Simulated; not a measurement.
# SrGaSiH: a single-point run

Wanted: a converged single-point run for SrGaSiH, and a check of what comes out. The structure is shown as the input types it.

Program: an electronic-structure code. Level of theory: density functional or hybrid calculation with the settings of its input, plane waves (as first typed). These are calculated values, not measurements.

3 further runs of the same task are left out: 1 for a known fault of the program, 2 that didn't finish.

## Step 1: The structure to begin with

It takes space group P3m1 (No. 156, trigonal). Conventional cell: a = 4.166 Å, b = 4.166 Å, c = 4.979 Å, α = 90.00°, β = 90.00°, γ = 120.00°. Sr (site symmetry 3m) has 3 H at 2.46 Å as nearest neighbours. Ga (site symmetry 3m) has 1 H at 1.74 Å and 3 Si at 2.46 Å as nearest neighbours. Si (site symmetry 3m) is surrounded by 3 Ga at 2.46 Å. H (site symmetry 3m) is surrounded by 1 Ga at 1.74 Å and 3 Sr at 2.46 Å.

Coordinates:

```xyz
4
Lattice="4.1663 0.0000 0.0000 -2.0832 3.6081 0.0000 0.0000 0.0000 4.9786" Properties=species:S:1:pos:R:3 pbc="T T T"
Sr    0.0000    0.0000   -0.0006
Ga    2.0832    1.2027    2.7384
Si    0.0000    2.4054    2.2281
H     2.0832    1.2027    4.4780
```

## Step 2: Running it

The input, input.yaml:

```yaml
crystal:
  lattice:
    - [4.1663192728, 0.0, 0.0]
    - [-2.0831596364, 3.6081383305, 0.0]
    - [0.0, 0.0, 4.9785642093]
  atoms:
    - { symbol: Sr, position: [0.0, 0.0, -0.0001162481] }
    - { symbol: Ga, position: [0.6666666667, 0.3333333333, 0.5500370618] }
    - { symbol: Si, position: [0.3333333333, 0.6666666667, 0.4475312214] }
    - { symbol: H, position: [0.6666666667, 0.3333333333, 0.8994479649] }
kpoints:
  mp_grid: { grid: [6, 6, 4] }
hamiltonian:
  xc: r2scan
scf:
  occupations: { method: fixed }
  n_extra_bands: 5
  convergence: { dr2_threshold: 0.01 }
  max_iter: 85
output:
  forces: true
  stress: true
  eigenvalues: true
```

Launch:

```sh
$ dft run input.yaml --threads 4 --pin off --max-ram 3686MiB --backend cpu --events-out ev --progress --plain --runs-dir out
```

What happens when this is run?

The run converged and reported no error, with warnings (force scf threshold loose, stress scf threshold loose). Its log warns: «scf.convergence.dr2_threshold = 1e-2 eV is looser than this run's default, which is 1e-7 eV or tighter. The error in the forces grows as the threshold's square root ...»

The threshold asked is loose, but the program put off the close and ended at dr2 = 5.7e-7, so little accuracy was lost here.

The test: delete scf.convergence.dr2_threshold (the default then holds).

Time and hardware: two timed runs behind this (inputs of 4 atoms) took 3 s of wall time each, on 4 threads of Arm Neoverse V1. Of these: r2SCAN single point, 3 s. The hosts were shared with other jobs. The program was a development build.
